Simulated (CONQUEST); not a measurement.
# AgAu (P-6m2) in CONQUEST: reference runs

How does AgAu come out in PBEsol? The cell is run as given and disturbed.

All numbers are computed with CONQUEST 1.3; they aren't measurements. Logs are shortened: lines on timing, memory, paths and dates and some standing lists are left out, and cuts for length are marked.

### 1 Starting point

The structure is hexagonal, space group P-6m2 (No. 187). The conventional cell has a = 2.935 Å, b = 2.935 Å, c = 4.697 Å, α = 90.00°, β = 90.00°, γ = 120.00°. Au (site symmetry -6m2) has 6 Ag at 2.90 Å and 6 Au at 2.94 Å as nearest neighbours. Ag (site symmetry -6m2) has 6 Au at 2.90 Å and 6 Ag at 2.94 Å as nearest neighbours.

The cell comes from a database or a generator and needn't be the stable form of this composition.

### 2 Single point, PBEsol

Conquest_input reads:

```
IO.Title AgAu
IO.Coordinates coords.dat
IO.FractionalAtomicCoords T
IO.Iprint 2
IO.Iprint_init 1
General.NumberOfSpecies 2
General.PseudopotentialType hamann
AtomMove.TypeOfRun static
AtomMove.FullStress T
Grid.GridCutoff 120
DM.SolutionMethod diagon
Diag.MPMesh T
Diag.GammaCentred T
Diag.MPMeshX 9
Diag.MPMeshY 6
Diag.MPMeshZ 5
Diag.kT 0.00183747
minE.SCTolerance 1e-6
SC.MaxIters 100
IO.AtomChargeOutput T
IO.DumpChargeDensity T
IO.DumpESPot T
%block ChemicalSpeciesLabel
1 196.970 Au
2 107.870 Ag
%endblock
```

coords.dat reads:

```
    5.5466609947     0.0000000000     0.0000000000
    0.0000000000     8.8758641779     0.0000000000
    0.0000000000     0.0000000000     9.6070986567
4
  0.0000000000   0.0000000000   0.3333333330 1 T T T
  0.5000000000   0.0000000000   0.8333333330 1 T T T
  0.0000000000   0.5000000000   0.0000000000 2 T T T
  0.5000000000   0.5000000000   0.5000000000 2 T T T
```

Potentials or basis: PseudoDojo NC PBEsol, DZP, grid cutoff 120 Ha.

The run is started by

```
$ OMP_NUM_THREADS=1 Conquest
```

Log:

```text
Simulation cell dimensions:     5.5467 a0 x     8.8759 a0 x     9.6071 a0

      Atomic coordinates (a0)
         Atom         X         Y         Z  Species
            1    0.0000    0.0000    3.2024        1
            2    2.7733    0.0000    8.0059        1
            3    0.0000    4.4379    0.0000        2
            4    2.7733    4.4379    4.8035        2

         Monkhorst-Pack mesh:   9 x   6 x   5 gamma-centred
        This calculation includes non-local pseudopotentials,
         with a maximum core radius of      7.24651550

    Job title: AgAu
    Job to be run: static calculation

[... 5 lines left out ...]
      Using Fermi-Dirac smearing

    Integration grid size:     32 x   48 x   48

    Integration grid spacing:  0.173 a0 x 0.185 a0 x 0.200 a0

    Number of species:  2
    --------------------------------------------------------
    |   #  mass (au)  Charge (e)  SF Rad (a0)  NSF  Label  |
    --------------------------------------------------------
    |   1    196.970      19.000        7.405   19  Au     |
    |   2    107.870      19.000        7.606   19  Ag     |
    --------------------------------------------------------
          SCF tolerance:                 0.00000100
          SCF iterations:               100

    LibXC version:  6. 2. 2
    Using the GGA functional Perdew, Burke & Ernzerhof SOL
    Using the GGA functional Perdew, Burke & Ernzerhof SOL

           radial cut-off to be used is taken to be max PAO cut-off radius for this species:    7.030739

           greatest ang. mom. for making density from PAOs:  2

           radial cut-off to be used is taken to be max PAO cut-off radius for this species:    7.246516

           greatest ang. mom. for making density from PAOs:  2
    Minimum blocs/proc is     1152. Maximum blocs/proc is     1152
    set_atom_dens: In set_atomic_density, electrons :      76.000000000000
 matrix_size & matrix_size_padH =           76          76

    Screened ion int: energy:    -490.566969486128 Ha

    new_SC_potl: Starting.  Tolerance:  0.10000E-05

    PulayMixSC: Starting Pulay mixing, A_up =  0.500 A_dn =  0.500
    PulayMixSC: Spin non-polarised calculation.
          Harris-Foulkes Energy            :      -604.661722939641095 Ha
          GroundState Energy (E-(1/2)TS)   :      -604.661961805126907 Ha
          Free Energy (E-TS)               :      -604.662200670612719 Ha
          DFT Total Energy                 :      -604.538940606016922 Ha
          Total number of electrons        :        76.000000000000242
    PulayMixSC: Pulay iteration     1 residual:              0.22836E-02
          Harris-Foulkes Energy            :      -604.608851720373877 Ha
          GroundState Energy (E-(1/2)TS)   :      -604.609004124694479 Ha
          Free Energy (E-TS)               :      -604.609156529015081 Ha
          DFT Total Energy                 :      -604.604221068146899 Ha
          Total number of electrons        :        76.000033160312270
    PulayMixSC: Pulay iteration     2 residual:              0.41087E-03
          Harris-Foulkes Energy            :      -604.607391270194626 Ha
          GroundState Energy (E-(1/2)TS)   :      -604.607551954371957 Ha
          Free Energy (E-TS)               :      -604.607712638549287 Ha
          DFT Total Energy                 :      -604.606053877331988 Ha
          Total number of electrons        :        76.000045626038926
    PulayMixSC: Pulay iteration     3 residual:              0.23646E-03
          Harris-Foulkes Energy            :      -604.607077595224496 Ha
          GroundState Energy (E-(1/2)TS)   :      -604.607232899256815 Ha
          Free Energy (E-TS)               :      -604.607388203289247 Ha
          DFT Total Energy                 :      -604.606743452301998 Ha
          Total number of electrons        :        76.000052123013305
    PulayMixSC: Pulay iteration     4 residual:              0.10036E-03
          Harris-Foulkes Energy            :      -604.606962983087328 Ha
          GroundState Energy (E-(1/2)TS)   :      -604.607119692919127 Ha
          Free Energy (E-TS)               :      -604.607276402750927 Ha
          DFT Total Energy                 :      -604.606959836403121 Ha
          Total number of electrons        :        76.000060322359332
    PulayMixSC: Pulay iteration     5 residual:              0.10605E-04
          Harris-Foulkes Energy            :      -604.606961809558015 Ha
          GroundState Energy (E-(1/2)TS)   :      -604.607118417095080 Ha
          Free Energy (E-TS)               :      -604.607275024632031 Ha
          DFT Total Energy                 :      -604.606961753290989 Ha
          Total number of electrons        :        76.000060006843455
    PulayMixSC: Pulay iteration     6 residual:              0.13192E-05
          Harris-Foulkes Energy            :      -604.606961815058526 Ha
          GroundState Energy (E-(1/2)TS)   :      -604.607118470450246 Ha
          Free Energy (E-TS)               :      -604.607275125841852 Ha
          DFT Total Energy                 :      -604.606961810420785 Ha
          Total number of electrons        :        76.000059045637627
    PulayMixSC: Pulay iteration     7 residual:              0.49114E-06
    PulayMixSC: Reached SCF tolerance of  0.49114E-06 after      7 iterations
      | Number of electrons      =        76.000059
      |* band energy as 2Tr[K.H] =       -97.602200501933311 Ha
      |  screened ion-ion energy =      -490.566969486127505 Ha
      |  Ha correction           =         3.914258936046243 Ha
      |  XC correction           =       -20.352055193391113 Ha
      | GS Energy as E-(1/2)TS   =      -604.607118470450246 Ha
      | Free Energy as E-TS      =      -604.607275125841852 Ha
      |* Harris-Foulkes energy   =      -604.606961815058526 Ha
      |* DFT total energy        =      -604.606961810420785 Ha
      |  estimated accuracy      =        -0.000000004637741 Ha

    force: Forces on atoms (Ha/a0)
    force:  Atom   X              Y              Z
    force:     1  -0.0000000000   0.0000000000   0.0000140939
    force:     2   0.0000000000   0.0000000000   0.0000140939
    force:     3  -0.0000000000   0.0000000000   0.0000240882
    force:     4   0.0000000000   0.0000000000   0.0000240882

    force: Maximum force :        0.00002409(Ha/a0) on atom         4 in z direction
    force: Force Residual:        0.00001973 Ha/a0
    force: Total stress:          5.99944005     0.00000000    -0.00000000 GPa
                            -0.00000000     1.54204419    -0.00000000
                            -0.00000000    -0.00000000     5.32917447
    force: Average pressure:     -4.29021957 GPa

    force: Finished force
    get_E_and_F: Change in energy during last step of electronic optimisation: -0.55005E-08

    BIBLIOGRAPHY: Please consider citing the following references in the conquest.bib file

    CONQUEST:         Bowler2002pt, Miyazaki2004, Nakata2020
    Basis:            Bowler2019
    DM:               Bowler:2006xr
    Pseudopotentials: Hamann2013, Bowler2019
    XC references from LibXC:
```

Run time: 84 s. Hardware: 1 thread of Intel Xeon Platinum 8488C (Sapphire Rapids), shared host; peak memory 0.86 GiB.

What came out:

* Free energy: -16452.2021 eV
* Pressure: -4.3 GPa
* Band gap on the k mesh: none (metal or under the smearing width)
* Mulliken charges: Au -0.03; Ag +0.03 e

Caveat: Mulliken charges move with the basis; the box holds several primitive cells, so bands are folded and the points are those of the box's own zone; the basis of atomic orbitals isn't converged, which shifts pressures, moduli and gaps. Spin-orbit coupling is left out, which matters for the levels of Au.

### 3 Single point, PBEsol (atoms moved at random, drawn with an rms of 0.05 Å)

Edit Conquest_input of step 2 so:

```diff
@@ -20,4 +20,2 @@
 IO.AtomChargeOutput T
-IO.DumpChargeDensity T
-IO.DumpESPot T
 %block ChemicalSpeciesLabel
```

coords.dat reads:

```
    5.5466609947     0.0000000000     0.0000000000
    0.0000000000     8.8758641779     0.0000000000
    0.0000000000     0.0000000000     9.6070986567
4
  0.4871830000   0.9972940000   0.8305140000 1 T T T
  0.9871830000   0.9972940000   0.3305140000 1 T T T
  0.0056100000   0.5035370000   0.0101530000 2 T T T
  0.5056100000   0.5035370000   0.5101530000 2 T T T
```

Potentials or basis: PseudoDojo NC PBEsol, DZP, grid cutoff 120 Ha.

The run is started by

```
$ OMP_NUM_THREADS=1 Conquest
```

Log:

```text
Simulation cell dimensions:     5.5467 a0 x     8.8759 a0 x     9.6071 a0

      Atomic coordinates (a0)
         Atom         X         Y         Z  Species
            1    2.7022    8.8518    7.9788        1
            2    5.4756    8.8518    3.1753        1
            3    0.0311    4.4693    0.0975        2
            4    2.8044    4.4693    4.9011        2

         Monkhorst-Pack mesh:   9 x   6 x   5 gamma-centred
        This calculation includes non-local pseudopotentials,
         with a maximum core radius of      7.24651550

    Job title: AgAu
    Job to be run: static calculation

[... 5 lines left out ...]
      Using Fermi-Dirac smearing

    Integration grid size:     32 x   48 x   48

    Integration grid spacing:  0.173 a0 x 0.185 a0 x 0.200 a0

    Number of species:  2
    --------------------------------------------------------
    |   #  mass (au)  Charge (e)  SF Rad (a0)  NSF  Label  |
    --------------------------------------------------------
    |   1    196.970      19.000        7.405   19  Au     |
    |   2    107.870      19.000        7.606   19  Ag     |
    --------------------------------------------------------
          SCF tolerance:                 0.00000100
          SCF iterations:               100

    LibXC version:  6. 2. 2
    Using the GGA functional Perdew, Burke & Ernzerhof SOL
    Using the GGA functional Perdew, Burke & Ernzerhof SOL

           radial cut-off to be used is taken to be max PAO cut-off radius for this species:    7.030739

           greatest ang. mom. for making density from PAOs:  2

           radial cut-off to be used is taken to be max PAO cut-off radius for this species:    7.246516

           greatest ang. mom. for making density from PAOs:  2
    Minimum blocs/proc is     1152. Maximum blocs/proc is     1152
    set_atom_dens: In set_atomic_density, electrons :      76.000000000000
 matrix_size & matrix_size_padH =           76          76

    Screened ion int: energy:    -490.563352330749 Ha

    new_SC_potl: Starting.  Tolerance:  0.10000E-05

    PulayMixSC: Starting Pulay mixing, A_up =  0.500 A_dn =  0.500
    PulayMixSC: Spin non-polarised calculation.
          Harris-Foulkes Energy            :      -604.661027151567396 Ha
          GroundState Energy (E-(1/2)TS)   :      -604.661280003379829 Ha
          Free Energy (E-TS)               :      -604.661532855192149 Ha
          DFT Total Energy                 :      -604.538371917239147 Ha
          Total number of electrons        :        76.000000000001279
    PulayMixSC: Pulay iteration     1 residual:              0.22830E-02
          Harris-Foulkes Energy            :      -604.608261570373202 Ha
          GroundState Energy (E-(1/2)TS)   :      -604.608409341161632 Ha
          Free Energy (E-TS)               :      -604.608557111950063 Ha
          DFT Total Energy                 :      -604.603647086049364 Ha
          Total number of electrons        :        76.000028276227027
    PulayMixSC: Pulay iteration     2 residual:              0.41095E-03
          Harris-Foulkes Energy            :      -604.606793809364262 Ha
          GroundState Energy (E-(1/2)TS)   :      -604.606956043415494 Ha
          Free Energy (E-TS)               :      -604.607118277466611 Ha
          DFT Total Energy                 :      -604.605455151572187 Ha
          Total number of electrons        :        76.000040587986902
    PulayMixSC: Pulay iteration     3 residual:              0.23606E-03
          Harris-Foulkes Energy            :      -604.606487837272994 Ha
          GroundState Energy (E-(1/2)TS)   :      -604.606642671143277 Ha
          Free Energy (E-TS)               :      -604.606797505013560 Ha
          DFT Total Energy                 :      -604.606141666904023 Ha
          Total number of electrons        :        76.000046360842191
    PulayMixSC: Pulay iteration     4 residual:              0.10100E-03
          Harris-Foulkes Energy            :      -604.606369199329265 Ha
          GroundState Energy (E-(1/2)TS)   :      -604.606526278898173 Ha
          Free Energy (E-TS)               :      -604.606683358467080 Ha
          DFT Total Energy                 :      -604.606366183353657 Ha
          Total number of electrons        :        76.000053368920689
    PulayMixSC: Pulay iteration     5 residual:              0.10345E-04
          Harris-Foulkes Energy            :      -604.606368210168512 Ha
          GroundState Energy (E-(1/2)TS)   :      -604.606525258169995 Ha
          Free Energy (E-TS)               :      -604.606682306171592 Ha
          DFT Total Energy                 :      -604.606368090699561 Ha
          Total number of electrons        :        76.000055067777851
    PulayMixSC: Pulay iteration     6 residual:              0.16290E-05
          Harris-Foulkes Energy            :      -604.606367892304547 Ha
          GroundState Energy (E-(1/2)TS)   :      -604.606524997245629 Ha
          Free Energy (E-TS)               :      -604.606682102186710 Ha
          DFT Total Energy                 :      -604.606367888938962 Ha
          Total number of electrons        :        76.000055459068335
    PulayMixSC: Pulay iteration     7 residual:              0.45365E-06
    PulayMixSC: Reached SCF tolerance of  0.45365E-06 after      7 iterations
      | Number of electrons      =        76.000055
      |* band energy as 2Tr[K.H] =       -97.604141691746889 Ha
      |  screened ion-ion energy =      -490.563352330749296 Ha
      |  Ha correction           =         3.912853138174555 Ha
      |  XC correction           =       -20.351729315141323 Ha
      | GS Energy as E-(1/2)TS   =      -604.606524997245629 Ha
      | Free Energy as E-TS      =      -604.606682102186710 Ha
      |* Harris-Foulkes energy   =      -604.606367892304547 Ha
      |* DFT total energy        =      -604.606367888938962 Ha
      |  estimated accuracy      =        -0.000000003365585 Ha

    force: Forces on atoms (Ha/a0)
    force:  Atom   X              Y              Z
    force:     1   0.0010125903   0.0039442292   0.0016671760
    force:     2   0.0010125903   0.0039442292   0.0016671760
    force:     3  -0.0008720066  -0.0041110271  -0.0014420476
    force:     4  -0.0008720066  -0.0041110271  -0.0014420476

    force: Maximum force :        0.00411103(Ha/a0) on atom         4 in y direction
    force: Force Residual:        0.00442166 Ha/a0
    force: Total stress:          6.19000619    -0.08077954     0.27677246 GPa
                            -0.08077954     1.24255754    -0.09874753
                             0.27677246    -0.09874753     4.92249533
    force: Average pressure:     -4.11835302 GPa

    force: Finished force
    get_E_and_F: Change in energy during last step of electronic optimisation:  0.31786E-06

    BIBLIOGRAPHY: Please consider citing the following references in the conquest.bib file

    CONQUEST:         Bowler2002pt, Miyazaki2004, Nakata2020
    Basis:            Bowler2019
    DM:               Bowler:2006xr
    Pseudopotentials: Hamann2013, Bowler2019
    XC references from LibXC:
```

Run time: 85 s. Hardware: 1 thread of Intel Xeon Platinum 8488C (Sapphire Rapids), shared host; peak memory 0.86 GiB.

Results:

```
Free energy            : -16452.1860 eV
Pressure               : -4.1 GPa
Largest force          : 0.228 eV/Å
Band gap on the k mesh : none (metal or under the smearing width)
Mulliken charges       : Au -0.03; Ag +0.03 e
```

Forces on the atoms (eV/Å):
```
Au   0.052  0.203  0.086
Au   0.052  0.203  0.086
Ag  -0.045 -0.211 -0.074
Ag  -0.045 -0.211 -0.074
```

Levels at points of the mesh, in eV from the Fermi level:
```csv
k point,band 36,band 37,band 38,band 39,band 40,band 41
"(0.00, 0.00, 0.00)",-2.46,-2.00,-0.46,0.10,1.15,3.50
"(0.00, 0.50, 0.00)",-2.78,-2.52,-2.00,0.40,0.54,3.34
```

Caveat: Mulliken charges move with the basis; the box holds several primitive cells, so bands are folded and the points are those of the box's own zone; the basis of atomic orbitals isn't converged, which shifts pressures, moduli and gaps. The run has no spin-orbit coupling, so splittings on Au are missing.
